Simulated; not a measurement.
# NaMgF3: excitons and shallow donors from band masses and screening

Method: DFT PBE, scalar-relativistic, plane waves, PAW.

Cutoff 420 eV; k points 6×6×6 on the computed 5-atom cell (Γ-centred); Gaussian smearing, width 0.02 eV; no spin polarisation.

Relaxed cell: Pm-3m, a = 3.955 Å, b = 3.955 Å, c = 3.955 Å, α = 90.00°, β = 90.00°, γ = 90.00°, 5 atoms in the primitive cell.

The calculation gives a Kohn–Sham gap of 5.92 eV, an electron mass of 0.553 mₑ and a hole mass of 2.73 mₑ (harmonic means over x, y, z and over the bands degenerate at each edge), and ε∞ = 1.97 (independent particles, mean of the diagonal).

Task: Estimate the binding energy and radius of a Wannier–Mott exciton and of a shallow donor, and say whether the hydrogenic model can hold.

Result: The reduced mass is μ = mₙmₕ/(mₙ + mₕ) = 0.46 mₑ, with mₙ and mₕ the band masses. With E_b = 13.606 eV × μ/ε² and a = 0.529 Å × ε/μ (μ in mₑ) the exciton has E_b = 1604 meV and a = 2.3 Å. For a donor μ is the electron mass: 1929 meV and 1.9 Å. The radius isn't large against the shortest lattice vector (3.95 Å), so the continuum picture is doubtful and the numbers are only a scale. In a polar crystal the ions screen too, so a state bound more weakly than an optical phonon feels the larger static constant, which lowers the energy and widens the orbit. The other way, the small Kohn–Sham gap and the missing local fields make ε∞ too large and the masses tend to be too light, which underbinds. The edges lie at different points of the zone, so the exciton is indirect.

Symmetry holds off the tilts and polar distortions that many cubic perovskites undergo.

Cost: 4 runs of about 0.98 core-minutes in all, on Arm Neoverse V2 (shared hosts).